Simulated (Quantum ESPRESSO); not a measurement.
# TiNi (Pm-3m) in Quantum ESPRESSO: notebook

Aim: see how the results for TiNi move with the level of theory and the settings. Levels: PBEsol, LDA. Tasks: phonons, Wannier functions.

Everything below comes from runs of Quantum ESPRESSO 7.5. Logs are shortened: lines on timing, memory, paths and dates and some standing lists are left out, and cuts for length are marked.

## (1) The crystal as given

Symmetry: Pm-3m, No. 221, cubic system. The conventional cell has a = 2.988 Å, b = 2.988 Å, c = 2.988 Å, α = 90.00°, β = 90.00°, γ = 90.00°. Around Ni (site symmetry m-3m) lie 8 Ti at 2.59 Å. Around Ti (site symmetry m-3m) lie 8 Ni at 2.59 Å.

The cell comes from a database or a generator and needn't be the stable form of this composition.

## (2) Phonons, PBEsol, collinear spin, ferromagnetic start

Contents of pw.in:

```
&CONTROL
  calculation = 'scf'
  prefix = 'pwscf'
  outdir = './tmp'
  pseudo_dir = './pseudo'
  tprnfor = .true.
  tstress = .true.
  disk_io = 'low'
/
&SYSTEM
  ibrav = 0
  nat = 2
  ntyp = 2
  ecutwfc = 45
  ecutrho = 360
  nbnd = 25
  occupations = 'smearing'
  smearing = 'gaussian'
  degauss = 0.01469973
  nspin = 2
  starting_magnetization(1) = 0.0556
  starting_magnetization(2) = 0.0833
/
&ELECTRONS
  conv_thr = 4d-10
  electron_maxstep = 120
  mixing_beta = 0.3
/
ATOMIC_SPECIES
Ni    58.6934 ni_pbesol_v1.4.uspp.F.UPF
Ti    47.8670 ti_pbesol_v1.4.uspp.F.UPF
CELL_PARAMETERS angstrom
   2.9880661300    0.0000000000    0.0000000000
   0.0000000000    2.9880661300    0.0000000000
   0.0000000000    0.0000000000    2.9880661300
ATOMIC_POSITIONS crystal
Ni     0.0000000000    0.0000000000    0.0000000000
Ti     0.5000000000    0.5000000000    0.5000000000
K_POINTS automatic
9 9 9 0 0 0
```

Contents of relax.in:

```
&CONTROL
  calculation = 'vc-relax'
  prefix = 'pwscf'
  outdir = './tmp'
  pseudo_dir = './pseudo'
  tprnfor = .true.
  tstress = .true.
  disk_io = 'low'
  nstep = 40
  forc_conv_thr = 0.0001
  etot_conv_thr = 1d-06
/
&SYSTEM
  ibrav = 0
  nat = 2
  ntyp = 2
  ecutwfc = 45
  ecutrho = 360
  nbnd = 25
  occupations = 'smearing'
  smearing = 'gaussian'
  degauss = 0.01469973
  nspin = 2
  starting_magnetization(1) = 0.0556
  starting_magnetization(2) = 0.0833
/
&ELECTRONS
  conv_thr = 4d-10
  electron_maxstep = 120
  mixing_beta = 0.3
/
&IONS
  ion_dynamics = 'bfgs'
/
&CELL
  cell_dynamics = 'bfgs'
  press = 0
  press_conv_thr = 0.2
/
ATOMIC_SPECIES
Ni    58.6934 ni_pbesol_v1.4.uspp.F.UPF
Ti    47.8670 ti_pbesol_v1.4.uspp.F.UPF
CELL_PARAMETERS angstrom
   2.9880661300    0.0000000000    0.0000000000
   0.0000000000    2.9880661300    0.0000000000
   0.0000000000    0.0000000000    2.9880661300
ATOMIC_POSITIONS crystal
Ni     0.0000000000    0.0000000000    0.0000000000
Ti     0.5000000000    0.5000000000    0.5000000000
K_POINTS automatic
9 9 9 0 0 0
```

Contents of scf2.in:

```
&CONTROL
  calculation = 'scf'
  prefix = 'pwscf'
  outdir = './tmp'
  pseudo_dir = './pseudo'
  tprnfor = .true.
  tstress = .true.
  disk_io = 'low'
/
&SYSTEM
  ibrav = 0
  nat = 2
  ntyp = 2
  ecutwfc = 45
  ecutrho = 360
  nbnd = 25
  occupations = 'smearing'
  smearing = 'gaussian'
  degauss = 0.01469973
  nspin = 2
  starting_magnetization(1) = 0.0556
  starting_magnetization(2) = 0.0833
/
&ELECTRONS
  conv_thr = 1d-13
  electron_maxstep = 120
  mixing_beta = 0.3
  startingpot = 'file'
  startingwfc = 'file'
/
ATOMIC_SPECIES
Ni    58.6934 ni_pbesol_v1.4.uspp.F.UPF
Ti    47.8670 ti_pbesol_v1.4.uspp.F.UPF
CELL_PARAMETERS angstrom
   2.9703327473    0.0000000000    0.0000000000
   0.0000000000    2.9703327473    0.0000000000
   0.0000000000    0.0000000000    2.9703327473
ATOMIC_POSITIONS crystal
Ni     0.0000000000    0.0000000000    0.0000000000
Ti     0.5000000000    0.5000000000    0.5000000000
K_POINTS automatic
9 9 9 0 0 0
```

Contents of ph.in:

```
phonons of TiNi
&INPUTPH
  prefix = 'pwscf'
  outdir = './tmp'
  tr2_ph = 1d-16
  fildyn = 'dyn'
  niter_ph = 60
  alpha_mix(1) = 0.4
/
0.0000000000 0.0000000000 0.0000000000
```

Contents of dynmat.in:

```
&INPUT
  fildyn = 'dyn'
  asr = 'crystal'
  filout = 'dynmat.disp'
  fileig = 'dynmat.eig'
/
```

Potentials or basis: GBRV 1.5 PBEsol.

On the command line:

```console
$ OMP_NUM_THREADS=1 pw.x -in pw.in > pw.out
$ OMP_NUM_THREADS=1 pw.x -in relax.in > relax.out
$ OMP_NUM_THREADS=1 pw.x -in scf2.in > scf2.out
$ OMP_NUM_THREADS=1 ph.x -in ph.in > ph.out
$ OMP_NUM_THREADS=1 dynmat.x -in dynmat.in > dynmat.out
```

pw.out:

```text
This program is part of the open-source Quantum ESPRESSO suite
     for quantum simulation of materials; please cite
[... 9 lines left out ...]
     --------------------
     sticks:   dense  smooth     PW     G-vecs:    dense   smooth      PW
     Sum         917     457    145                20719     7249    1357

     Using Slab Decomposition

     bravais-lattice index     =            0
     lattice parameter (alat)  =       5.6466  a.u.
     unit-cell volume          =     180.0393 (a.u.)^3
     number of atoms/cell      =            2
     number of atomic types    =            2
     number of electrons       =        30.00
     number of Kohn-Sham states=           25
     kinetic-energy cutoff     =      45.0000  Ry
     charge density cutoff     =     360.0000  Ry
     scf convergence threshold =      4.0E-10
     mixing beta               =       0.3000
     number of iterations used =            8  plain     mixing
     Exchange-correlation= SLA  PW   PSX  PSC
                           (   1   4  10   8   0   0   0)

     celldm(1)=   5.646627  celldm(2)=   0.000000  celldm(3)=   0.000000
     celldm(4)=   0.000000  celldm(5)=   0.000000  celldm(6)=   0.000000

     crystal axes: (cart. coord. in units of alat)
               a(1) = (   1.000000   0.000000   0.000000 )
               a(2) = (   0.000000   1.000000   0.000000 )
               a(3) = (   0.000000   0.000000   1.000000 )

     reciprocal axes: (cart. coord. in units 2 pi/alat)
               b(1) = (  1.000000  0.000000  0.000000 )
               b(2) = (  0.000000  1.000000  0.000000 )
               b(3) = (  0.000000  0.000000  1.000000 )

     PseudoPot. # 1 for Ni read from file:
     ni_pbesol_v1.4.uspp.F.UPF
     Pseudo is Ultrasoft + core correction, Zval = 18.0
     Generated by new atomic code, or converted to UPF format
     Using radial grid of  865 points,  6 beta functions with:
                l(1) =   0
                l(2) =   0
                l(3) =   1
                l(4) =   1
                l(5) =   2
                l(6) =   2
     Q(r) pseudized with 10 coefficients,  rinner =    0.980   0.980   0.980
                                                       0.980   0.980

     PseudoPot. # 2 for Ti read from file:
     ti_pbesol_v1.4.uspp.F.UPF
     Pseudo is Ultrasoft + core correction, Zval = 12.0
     Generated by new atomic code, or converted to UPF format
     Using radial grid of  851 points,  6 beta functions with:
                l(1) =   0
                l(2) =   0
                l(3) =   1
                l(4) =   1
                l(5) =   2
                l(6) =   2
     Q(r) pseudized with  6 coefficients,  rinner =    1.000   1.000   1.000
                                                       1.000   1.000

     atomic species   valence    mass     pseudopotential
     Ni               18.00    58.69340     Ni( 1.00)
     Ti               12.00    47.86700     Ti( 1.00)

     Starting magnetic structure
     atomic species   magnetization
     Ni              0.056
     Ti              0.083

     48 Sym. Ops., with inversion, found

   Cartesian axes

     site n.     atom                  positions (alat units)
         1        Ni     tau(   1) = (   0.0000000   0.0000000   0.0000000  )
         2        Ti     tau(   2) = (   0.5000000   0.5000000   0.5000000  )

     number of k points=    35  Gaussian smearing, width (Ry)=  0.0147
                       cart. coord. in units 2pi/alat
        k(    1) = (   0.0000000   0.0000000   0.0000000), wk =   0.0013717
        k(    2) = (   0.0000000   0.0000000   0.1111111), wk =   0.0082305
        k(    3) = (   0.0000000   0.0000000   0.2222222), wk =   0.0082305
        k(    4) = (   0.0000000   0.0000000   0.3333333), wk =   0.0082305
        k(    5) = (   0.0000000   0.0000000   0.4444444), wk =   0.0082305
        k(    6) = (   0.0000000   0.1111111   0.1111111), wk =   0.0164609
[... 27 lines left out ...]
        k(   34) = (   0.3333333   0.4444444   0.4444444), wk =   0.0329218
        k(   35) = (   0.4444444   0.4444444   0.4444444), wk =   0.0109739

     Dense  grid:    20719 G-vectors     FFT dimensions: (  36,  36,  36)

     Smooth grid:     7249 G-vectors     FFT dimensions: (  25,  25,  25)

     Check: negative core charge=   -0.000015
     Generating pointlists ...
     new r_m :   0.3572 (alat units)  2.0172 (a.u.) for type    1
     new r_m :   0.3572 (alat units)  2.0172 (a.u.) for type    2

     Initial potential from superposition of free atoms

     starting charge      27.0000, renormalised to      30.0000

     negative rho (up, down):  4.800E-04 4.062E-04
     Starting wfcs are   23 randomized atomic wfcs +    2 random wfcs

     Self-consistent Calculation

     iteration #  1     ecut=    45.00 Ry     beta= 0.30
     Davidson diagonalization with overlap
     ethr =  1.00E-02,  avg # of iterations =  5.1

     negative rho (up, down):  2.046E-04 1.901E-04

     total energy              =    -442.88040532 Ry
     estimated scf accuracy    <      65.45769068 Ry

     total magnetization       =     0.39 Bohr mag/cell
     absolute magnetization    =     0.39 Bohr mag/cell

     iteration #  2     ecut=    45.00 Ry     beta= 0.30
     Davidson diagonalization with overlap
     ethr =  1.00E-02,  avg # of iterations =  3.1

     negative rho (up, down):  2.690E-04 2.563E-04

     total energy              =    -463.06566304 Ry
     estimated scf accuracy    <      22.21239358 Ry

     total magnetization       =     0.14 Bohr mag/cell
     absolute magnetization    =     0.15 Bohr mag/cell

     iteration #  3     ecut=    45.00 Ry     beta= 0.30
     Davidson diagonalization with overlap
     ethr =  1.00E-02,  avg # of iterations =  2.0

     negative rho (up, down):  3.240E-04 3.139E-04
[... 268 lines left out ...]
     total magnetization       =     0.00 Bohr mag/cell
     absolute magnetization    =     0.00 Bohr mag/cell

     iteration # 26     ecut=    45.00 Ry     beta= 0.30
     Davidson diagonalization with overlap
     ethr =  1.11E-11,  avg # of iterations =  1.0

     negative rho (up, down):  3.230E-04 3.230E-04

     total energy              =    -462.28724085 Ry
     estimated scf accuracy    <          5.0E-10 Ry

     total magnetization       =     0.00 Bohr mag/cell
     absolute magnetization    =     0.00 Bohr mag/cell

     iteration # 27     ecut=    45.00 Ry     beta= 0.30
     Davidson diagonalization with overlap
     ethr =  1.67E-12,  avg # of iterations =  2.0

     negative rho (up, down):  3.230E-04 3.230E-04

     Magnetic moment per site  (integrated on atomic sphere of radius R)
     atom   1 (R=0.357)  charge= 16.9758  magn=  0.0000
     atom   2 (R=0.357)  charge=  9.9924  magn=  0.0001

     End of self-consistent calculation

 ------ SPIN UP ------------

          k = 0.0000 0.0000 0.0000 (   925 PWs)   bands (ev):

   -87.0547 -47.5901 -47.5901 -47.5901 -40.6585 -16.8664 -16.8664 -16.8664
     8.3430  12.3058  12.3058  14.2275  14.2275  14.2275  16.6890  16.6890
    18.8679  18.8679  18.8679  24.8535  24.8535  24.8535  31.3713  31.3713
    34.7725

          k = 0.0000 0.0000 0.1111 (   916 PWs)   bands (ev):

   -87.0546 -47.5920 -47.5900 -47.5900 -40.6546 -16.9027 -16.8637 -16.8637
     8.5852  12.4035  12.4038  14.2108  14.2108  14.2609  16.5866  16.7254
    18.5537  18.5537  18.8275  23.7686  25.4080  25.4080  31.2342  31.9851
    35.6032

          k = 0.0000 0.0000 0.2222 (   912 PWs)   bands (ev):

   -87.0543 -47.5966 -47.5896 -47.5896 -40.6444 -16.9936 -16.8569 -16.8569
     9.2815  12.6326  12.6784  14.1728  14.1728  14.3483  16.2976  16.7295
    17.8939  17.8939  18.7222  21.8673  26.7938  26.7938  30.8615  32.4131
    35.5895

          k = 0.0000 0.0000 0.3333 (   912 PWs)   bands (ev):

   -87.0541 -47.6018 -47.5892 -47.5892 -40.6329 -17.0957 -16.8492 -16.8492
    10.3353  12.7984  13.0647  14.1381  14.1381  14.4531  15.8915  16.3712
    17.2796  17.2796  18.5968  20.5278  28.6322  28.6322  30.4119  32.4590
    35.1524

          k = 0.0000 0.0000 0.4444 (   904 PWs)   bands (ev):
[... 195 lines left out ...]
          k = 0.3333 0.3333 0.4444 (   931 PWs)   bands (ev):

   -87.0527 -47.6020 -47.5987 -47.5985 -40.5826 -17.1006 -17.0335 -17.0320
    13.0393  13.0981  13.4238  13.6256  13.6509  14.3532  15.3982  15.7806
    18.2332  18.7729  20.6267  22.0835  24.1772  25.2942  26.9957  27.8061
    29.6139

          k = 0.3333 0.4444 0.4444 (   924 PWs)   bands (ev):

   -87.0526 -47.6017 -47.6016 -47.5983 -40.5761 -17.0933 -17.0928 -17.0262
    13.1110  13.1742  13.3707  13.4392  14.3092  14.3226  15.1950  15.4372
    18.5366  19.1959  21.5775  22.4843  23.2803  24.8610  26.4000  28.0353
    28.2180

          k = 0.4444 0.4444 0.4444 (   925 PWs)   bands (ev):

   -87.0524 -47.6014 -47.6013 -47.6013 -40.5695 -17.0867 -17.0863 -17.0863
    13.2844  13.3825  13.3825  13.9791  14.0160  14.0160  15.1092  15.1092
    19.2287  19.2287  22.5055  23.0025  24.0325  24.0325  26.3270  26.3270
    26.9489

 ------ SPIN DOWN ----------

          k = 0.0000 0.0000 0.0000 (   925 PWs)   bands (ev):

   -87.0546 -47.5901 -47.5901 -47.5901 -40.6584 -16.8662 -16.8662 -16.8662
     8.3431  12.3059  12.3059  14.2275  14.2275  14.2275  16.6892  16.6892
    18.8680  18.8680  18.8680  24.8536  24.8536  24.8536  31.3714  31.3714
    34.7726

          k = 0.0000 0.0000 0.1111 (   916 PWs)   bands (ev):

   -87.0545 -47.5919 -47.5899 -47.5899 -40.6544 -16.9025 -16.8636 -16.8636
     8.5853  12.4036  12.4039  14.2109  14.2109  14.2609  16.5868  16.7256
    18.5538  18.5538  18.8276  23.7686  25.4081  25.4081  31.2343  31.9852
    35.6033

          k = 0.0000 0.0000 0.2222 (   912 PWs)   bands (ev):

   -87.0543 -47.5965 -47.5896 -47.5896 -40.6443 -16.9935 -16.8568 -16.8568
     9.2816  12.6327  12.6785  14.1729  14.1729  14.3483  16.2978  16.7296
    17.8940  17.8940  18.7223  21.8674  26.7939  26.7939  30.8615  32.4132
    35.5897

          k = 0.0000 0.0000 0.3333 (   912 PWs)   bands (ev):

   -87.0540 -47.6017 -47.5892 -47.5892 -40.6328 -17.0956 -16.8490 -16.8490
    10.3353  12.7985  13.0648  14.1381  14.1381  14.4532  15.8916  16.3713
    17.2797  17.2797  18.5969  20.5280  28.6322  28.6322  30.4120  32.4592
    35.1521

          k = 0.0000 0.0000 0.4444 (   904 PWs)   bands (ev):
[... 195 lines left out ...]
          k = 0.3333 0.3333 0.4444 (   931 PWs)   bands (ev):

   -87.0527 -47.6020 -47.5986 -47.5985 -40.5824 -17.1004 -17.0334 -17.0318
    13.0394  13.0982  13.4238  13.6256  13.6509  14.3533  15.3983  15.7807
    18.2334  18.7731  20.6268  22.0836  24.1772  25.2943  26.9958  27.8062
    29.6140

          k = 0.3333 0.4444 0.4444 (   924 PWs)   bands (ev):

   -87.0525 -47.6016 -47.6016 -47.5982 -40.5759 -17.0932 -17.0926 -17.0260
    13.1111  13.1743  13.3708  13.4393  14.3093  14.3227  15.1950  15.4372
    18.5368  19.1961  21.5776  22.4845  23.2804  24.8611  26.4000  28.0354
    28.2181

          k = 0.4444 0.4444 0.4444 (   925 PWs)   bands (ev):

   -87.0523 -47.6013 -47.6013 -47.6013 -40.5694 -17.0865 -17.0862 -17.0862
    13.2844  13.3825  13.3825  13.9792  14.0161  14.0161  15.1093  15.1093
    19.2289  19.2289  22.5055  23.0026  24.0327  24.0327  26.3271  26.3271
    26.9490

     the Fermi energy is    16.2405 ev

!    total energy              =    -462.28724085 Ry
     estimated scf accuracy    <          5.9E-11 Ry
     smearing contrib. (-TS)   =      -0.00471744 Ry
     internal energy E=F+TS    =    -462.28252341 Ry

     The total energy is F=E-TS. E is the sum of the following terms:
     one-electron contribution =    -255.98851857 Ry
     hartree contribution      =     143.28059251 Ry
     xc contribution           =     -53.06277362 Ry
     ewald contribution        =    -296.51182374 Ry

     total magnetization       =     0.00 Bohr mag/cell
     absolute magnetization    =     0.00 Bohr mag/cell

     convergence has been achieved in  27 iterations

     negative rho (up, down):  3.230E-04 3.230E-04

     Forces acting on atoms (cartesian axes, Ry/au):

     atom    1 type  1   force =     0.00000000    0.00000000    0.00000000
     atom    2 type  2   force =     0.00000000    0.00000000    0.00000000

     Total force =     0.000000     Total SCF correction =     0.000000

     Computing stress (Cartesian axis) and pressure

     negative rho (up, down):  3.230E-04 3.230E-04
          total   stress  (Ry/bohr**3)                   (kbar)     P=      -30.69
  -0.00020860   0.00000000   0.00000000          -30.69        0.00        0.00
   0.00000000  -0.00020860   0.00000000            0.00      -30.69        0.00
   0.00000000   0.00000000  -0.00020860            0.00        0.00      -30.69

=------------------------------------------------------------------------------=
   JOB DONE.
=------------------------------------------------------------------------------=
```

Wall time 7.5 min (1 thread of Arm Neoverse V2, shared host); peak memory 0.13 GiB.

Results:

```yaml
Free_energy: -6289.7426 eV
Relaxed_volume: 13.10 Å³/atom
Relaxed_cell: a = 2.970 Å, b = 2.970 Å, c = 2.970 Å, α = 90.00°, β = 90.00°, γ = 90.00°
Space_group_after_relaxing_to_0.05_Å: Pm-3m (No. 221)
Pressure_after_relaxing: -0.1 GPa
Band_gap_on_the_k_mesh: none (metal or under the smearing width)
Net_moment: 0.00 μB per cell
Absolute_moment: 0.00 μB per cell
Valence_electrons_inside_the_program's_atomic_spheres: Ni 16.98; Ti 9.99
Highest_phonon_frequency_at_Γ: 211 cm⁻¹
```

The path:
| step | energy change (eV) | largest force (eV/Å) | pressure (GPa) | volume (Å³) |
| --- | --- | --- | --- | --- |
| 1 | 0.0000 | 0.0000 | -3.07 | 26.68 |
| 2 | -0.0045 | 0.0000 | -0.40 | 26.26 |
| 3 | -0.0046 | 0.0000 | 0.03 | 26.20 |
| 4 | -0.0046 | 0.0000 | 0.00 | 26.21 |

Final structure:
```
CELL_PARAMETERS angstrom
2.97033 0.00000 0.00000
0.00000 2.97033 0.00000
0.00000 0.00000 2.97033
ATOMIC_POSITIONS crystal
Ni 0.00000 0.00000 0.00000
Ti 0.50000 0.50000 0.50000
```

Phonon frequencies in cm⁻¹ (negative: imaginary):
```
              q point              frequencies
(0.000, 0.000, 0.000)  -13 -13 -13 211 211 211
```

Optical modes at Γ, degenerate ones joined:
| cm⁻¹ | components | symmetry | active in |
| --- | --- | --- | --- |
| 211 | 3 | T1u | IR |

Caveat: the mesh is thin for the phonons of a metal.

[end of part 1 of 3]
